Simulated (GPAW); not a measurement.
The system is Cd.

```xyz
1
Lattice="1.6600 0.8600 2.5673 -1.6430 0.9030 2.5398 0.0458 -1.7166 2.5360" Properties=species:S:1:pos:R:3 pbc="T T T"
Cd    0.0000    0.0000    0.0000
```

This isn't the form of Cd at room conditions, which is hcp.

The cell isn't the ideal one: cell sheared at random, sigma 0.03, atoms nudged by 0.01 Å.

- Program: GPAW 26.7.0
- Task: relaxation of cell and atoms
- Functional: PBE
- Dispersion: D3(BJ)
- Potentials or basis: GPAW PAW data sets (gpaw-data 1.2.1)
- Cutoff: 600 eV
- Basis: pw
- k mesh: 10 × 10 × 11
- Occupations: fermi-dirac, width 0.05 eV
- Spin: no spin polarisation

At the start: pressure -1.4 GPa; volume 21.86 Å³/atom.

Task: How do energy, volume and symmetry change on relaxing?

Result: Over 25 steps the energy falls by 12.7 meV/atom and the volume is 21.41 Å³/atom (-2.1 %); space group C2/m (No. 12, to 0.05 Å).

Step by step:
```csv
step,energy change (eV),largest force (eV/Å),pressure (GPa),volume (Å³)
1,0.0000,0.0000,-1.39,21.86
2,-0.0018,0.0000,-1.01,21.68
3,-0.0051,0.0000,0.56,21.04
4,-0.0057,0.0000,0.47,21.08
5,-0.0071,0.0000,0.00,21.33
6,-0.0081,0.0000,-0.12,21.34
7,-0.0083,0.0000,-0.08,21.31
8,-0.0087,0.0000,-0.03,21.29
9,-0.0097,0.0000,0.07,21.26
10,-0.0102,0.0000,0.64,21.27
11,-0.0107,0.0000,-0.06,21.33
12,-0.0112,0.0000,0.00,21.35
13,-0.0086,0.0000,0.32,21.51
14,-0.0116,0.0000,-0.01,21.38
15,-0.0119,0.0000,-0.01,21.40
16,-0.0122,0.0000,0.03,21.46
17,-0.0122,0.0000,0.01,21.43
18,-0.0122,0.0000,0.01,21.43
19,-0.0125,0.0000,0.06,21.40
20,-0.0126,0.0000,0.02,21.42
21,-0.0126,0.0000,0.02,21.42
22,-0.0127,0.0000,0.01,21.41
23,-0.0127,0.0000,0.00,21.41
24,-0.0127,0.0000,-0.01,21.41
25,-0.0127,0.0000,-0.01,21.41
```

Final structure:
```xyz
1
Lattice="1.6786 0.9354 2.3859 -1.6993 0.9583 2.3961 0.0119 -1.7256 2.3360" Properties=species:S:1:pos:R:3 pbc="T T T"
Cd    0.0000    0.0000    0.0000
```

Caveat: the real-space grid changes only in steps as the cell moves; pairwise dispersion overbinds metals, which lowers pressure and volume.

Time and hardware: the PBE+D3(BJ) cell relaxation behind this took 26 min (wall time) on one thread of Arm Neoverse V2. The host was shared, so the time is rough.
